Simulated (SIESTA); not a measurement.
A run of SIESTA 5.4.2:

File MgCd.fdf:

```
SystemName                      MgCd
SystemLabel                     MgCd
NumberOfSpecies                 2
NumberOfAtoms                   6
%block ChemicalSpeciesLabel
  1  12 Mg
  2  48 Cd
%endblock ChemicalSpeciesLabel
%include structure.fdf

%block kgrid.MonkhorstPack
    8   0   0  0.0
    0   8   0  0.0
    0   0   1  0.0
%endblock kgrid.MonkhorstPack
XC.Functional                   GGA
XC.Authors                      PBE
PAO.BasisSize                   TZDP
PAO.EnergyShift                 0.003 Ry
Mesh.Cutoff                     800 Ry
OccupationFunction              FD
ElectronicTemperature           0.05 eV
Slab.DipoleCorrection           vacuum
MaxSCFIterations                120
SCF.MustConverge                false
SCF.Mixer.Method                Pulay
SCF.Mixer.Weight                0.25
SCF.Mixer.History               8
SCF.DM.Tolerance                5.0e-05
SCF.H.Tolerance                 1.0e-03 eV
WriteForces                     true
Charge.Mulliken                 end
BandLinesScale                  ReciprocalLatticeVectors
%block BandLines
    1    0.000000   0.000000   0.000000  \Gamma
   11    0.000000   0.500000   0.000000  X
   11    0.500000   0.500000   0.000000  M
   16    0.000000   0.000000   0.000000  \Gamma
    2    0.000000   0.000000   0.500000  Z
   11    0.000000   0.500000   0.500000  R
   11    0.500000   0.500000   0.500000  A
   16    0.000000   0.000000   0.500000  Z
    1    0.000000   0.500000   0.000000  X
    2    0.000000   0.500000   0.500000  R
    1    0.500000   0.500000   0.000000  M
    2    0.500000   0.500000   0.500000  A
%endblock BandLines
%block PAO.PolarizationScheme
  Mg non-perturbative
  Cd non-perturbative
%endblock PAO.PolarizationScheme
%block PAO.Basis
  Mg 4
  n=2 0 2
    2.604 0.000
  n=3 0 3
    8.245 0.000 0.000
  n=2 1 2
    2.943 0.000
  n=3 1 2
    8.245 0.000
  Cd 5
  n=4 0 2
    2.625 0.000
  n=5 0 3
    7.565 0.000 0.000
  n=4 1 2
    2.973 0.000
  n=5 1 2
    7.565 0.000
  n=4 2 3
    4.575 0.000 0.000
%endblock PAO.Basis
```

File structure.fdf:

```
LatticeConstant                 1.0 Ang
%block LatticeVectors
     3.3142877600     0.0000000000     0.0000000000
     0.0000000000     3.3142877600     0.0000000000
     0.0000000000     0.0000000000    24.5888461250
%endblock LatticeVectors
AtomicCoordinatesFormat         Fractional
%block AtomicCoordinatesAndAtomicSpecies
     0.5000000000     0.5000000000     0.3050163461  1  Mg
     0.0000000000     0.0000000000     0.3830098077  2  Cd
     0.5000000000     0.5000000000     0.4610032692  1  Mg
     0.0000000000     0.0000000000     0.5389967308  2  Cd
     0.5000000000     0.5000000000     0.6169901923  1  Mg
     0.0000000000     0.0000000000     0.6949836539  2  Cd
%endblock AtomicCoordinatesAndAtomicSpecies
```

Potentials or basis: PseudoDojo 0.4 standard (PBE files), TZDP (energy shift 0.003 Ry; two zetas on semicore shells).

Run with:

```console
$ siesta MgCd.fdf > MgCd.out 2>&1
```

Hardware: 1 thread of Arm Neoverse V1, on a shared host.

Question: Estimate the wall time of this run.

Answer: Wall time 2.3 min on 1 thread of Arm Neoverse V1, with other jobs on the host, peak memory 0.68 GiB. Counts: scf iterations 14, k points 37, bands 147.
